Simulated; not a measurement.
## VRu under pressure: fit and missing row

VRu, Pm-3m, a = 3.008 Å. The structure is a COD entry; whether it is the stable form wasn't checked. The program: PBE, PAW, 420 eV, Γ-centred 14×14×14 mesh on 2 atoms, Gaussian smearing 0.10 eV; collinear spin, largest moment 0.6 μB. Cell and atoms are relaxed at each pressure, and no other structure is tried, so the rows at high pressure may lie past a change of phase.

| V (Å³/atom) | P (GPa) |
| --- | --- |
| ? | 89.99 |
| 11.734 | 49.99 |
| 12.485 | 25.00 |
| 13.001 | 12.00 |
| 13.388 | 4.03 |
| 13.551 | 0.99 |
| 13.608 | -0.01 |
| 13.665 | -1.00 |

Q: Take V0 = 13.608 Å³/atom, count pressures from its P0 = -0.01 GPa, fit the third-order Birch–Murnaghan form to the other rows, and predict the missing volume.

A: With the Eulerian strain f = ½[(V0/V)^(2/3) − 1] and y = (P − P0)/[3f(1 + 2f)^(5/2)], the form is the line y = B0 + 1.5 B0 (B0′ − 4) f. Rows (f, y): 0.05191, 250.8; 0.02955, 244.4; 0.01544, 240.3; 0.00546, 240.0; 0.00140, 236.4; -0.00139, 239.1. Means f = 0.01706, y = 241.83; Σ(Δf)² = 0.002093, ΣΔfΔy = 0.5038; the slope is their ratio. y = 237.7 + 240.7 f GPa, so B0 = 237.7 GPa and B0′ = 4 + 2 × (240.7)/(3 × 237.7) = 4.68. P = 89.99 GPa is met at f = 0.08039 (y = 257.05), so V = V0 (1 + 2f)^(−3/2) = 10.881 Å³/atom. The run gave 10.871 Å³/atom, so the fit is 0.010 Å³/atom too high, 0.36 % of the span of the series, against an rms of 0.002 Å³/atom on the fitted rows. The row lies outside the fitted range. A fourth-order term fitted to the same rows gives P = 92.53 GPa at this row's volume (the line 90.56, the run 89.99), no gain. The records add, with no proof that it causes the miss: the largest moment runs from 0.00 to 0.61 μB along the series. Also, this row ran on the mesh 16×16×16, its neighbour on 14×14×14, which can shift it a little.

The largest moment runs from 0.00 to 0.61 μB along the series, so B0 and B0′ hold the change of the moment too.

The mesh isn't the same in all rows (14×14×14, 16×16×16).

Timing: 8 of the runs behind this (inputs of 2 atoms) took 31 to 71 s of wall time each (median 54 s), on one thread of Arm Neoverse V1 (where recorded). Of these: PBE cell relaxation, 50 s. Launch command of the longest: `dft run input.yaml --threads 1 --pin off --max-ram 1331MiB --backend cpu --events-out ev --progress --plain --runs-dir out`. Some hosts were shared, so the times are rough. The program was a development build.
